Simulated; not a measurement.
# BaSn2: energy and pressure over a range of volumes

An exercise on one series of results from a longer session: the logs are not shown, and one member is left open.

Method: DFT LDA, scalar-relativistic.

### The starting structure

The structure is trigonal, space group P-3m1 (No. 164). The conventional cell has a = 4.652 Å, b = 4.652 Å, c = 5.546 Å, α = 90.00°, β = 90.00°, γ = 120.00°. Ba (site symmetry -3m) has 6 Sn at 3.47 Å as nearest neighbours. Around Sn (site symmetry 3m) lie 3 Sn at 2.92 Å.

Structure file:

```cif
data_structure
_symmetry_space_group_name_H-M 'P-3m1'
_symmetry_Int_Tables_number 164
_cell_length_a 4.6520
_cell_length_b 4.6520
_cell_length_c 5.5460
_cell_angle_alpha 90.000
_cell_angle_beta 90.000
_cell_angle_gamma 120.000
_cell_volume 103.94
loop_
_atom_site_label
_atom_site_type_symbol
_atom_site_symmetry_multiplicity
_atom_site_Wyckoff_symbol
_atom_site_fract_x
_atom_site_fract_y
_atom_site_fract_z
_atom_site_occupancy
Ba1 Ba 1 b 0.00000 0.00000 0.50000 1
Sn1 Sn 2 d 0.66667 0.33333 0.89694 1
```

The file gives the conventional cell by its symmetry; the runs use the cell typed in the input.

Atoms are numbered in the order of the input: Ba1, Sn2, Sn3.

Set-up of the first run:

input.yaml reads:

```yaml
crystal:
  lattice:
    - [4.5891273517, 0.0, 0.0]
    - [-2.2945636759, 3.9743008678, 0.0]
    - [0.0, 0.0, 5.4710448657]
  atoms:
    - { symbol: Ba, position: [0.0, 0.0, 0.5] }
    - { symbol: Sn, position: [0.6666666667, 0.3333333333, 0.89694] }
    - { symbol: Sn, position: [0.3333333333, 0.6666666667, 0.10306] }
kpoints:
  mp_grid: { grid: [8, 8, 6] }
  band_path:
    path:
      - [0.0, 0.0, 0.0]
      - [0.5, 0.0, 0.0]
      - [0.3333333333, 0.3333333333, 0.0]
      - [0.0, 0.0, 0.0]
      - [0.0, 0.0, 0.5]
      - [0.5, 0.0, 0.5]
      - [0.3333333333, 0.3333333333, 0.5]
      - [0.0, 0.0, 0.5]
      - [0.5, 0.0, 0.5]
    npoints: 5
scf:
  occupations: { method: fermi_dirac, width: 0.08 }
hamiltonian:
  xc: lda
  pseudopotentials: { kind: all_electron, lapw: { basis_error: 0.0005 } }
output:
  forces: true
  stress: true
  eigenvalues: true
```

On the command line:

```
$ dft run input.yaml --threads 1 --pin off --max-ram 4096MiB --backend cpu --events-out ev --progress --plain --runs-dir out
```

Among the steps run: Volume × 0.96, LAPW; Volume × 0.96, PAW; Volume × 0.96, crystal datasets; Volume × 0.99, LAPW; Volume × 0.99, PAW; Volume × 0.99, crystal datasets; Volume × 1.02, LAPW; Volume × 1.02, PAW; Volume × 1.02, crystal datasets; Volume × 1.06, LAPW; Volume × 1.06, PAW; Volume × 1.06, crystal datasets.

One table of the session follows, with a row left open; its other results are not shown here.

| method | volume (Å³/atom) | pressure (GPa) | largest force (eV/Å) |
| --- | --- | --- | --- |
| LAPW | 33.261 | 0.17 | 0.069 |
| LAPW | 34.301 | -1.08 | 0.034 |
| LAPW | 35.340 | -2.12 | 0.002 |
| LAPW | 36.726 | -3.26 | 0.037 |
| PAW | 33.261 | 0.16 | 0.069 |
| PAW | 34.301 | -1.08 | 0.034 |
| PAW | 35.340 | ? | ? |
| PAW | 36.726 | -3.26 | 0.037 |
| crystal datasets | 33.261 | 0.17 | 0.069 |
| crystal datasets | 34.301 | -1.08 | 0.034 |
| crystal datasets | 35.340 | -2.12 | 0.002 |
| crystal datasets | 36.726 | -3.26 | 0.037 |

Estimate the missing values for PAW, 35.340.

As computed: pressure (GPa): -2.13; largest force (eV/Å): 0.002. In the column «pressure (GPa)» it lies between crystal datasets, 36.726 (-3.26) and LAPW, 35.340 (-2.12).

Caveats from the session: Shape and positions are held, so a fully relaxed modulus can be lower. Warnings in the runs' records: gradients without spin orbit, crystal datasets made.

Cost: 12 timed runs behind this (inputs of 3 atoms) took 9.4 to 70 s of wall time each (median 16 s), on one thread of Arm Neoverse V2. The hosts were shared, so the times are rough. The program was a development build.
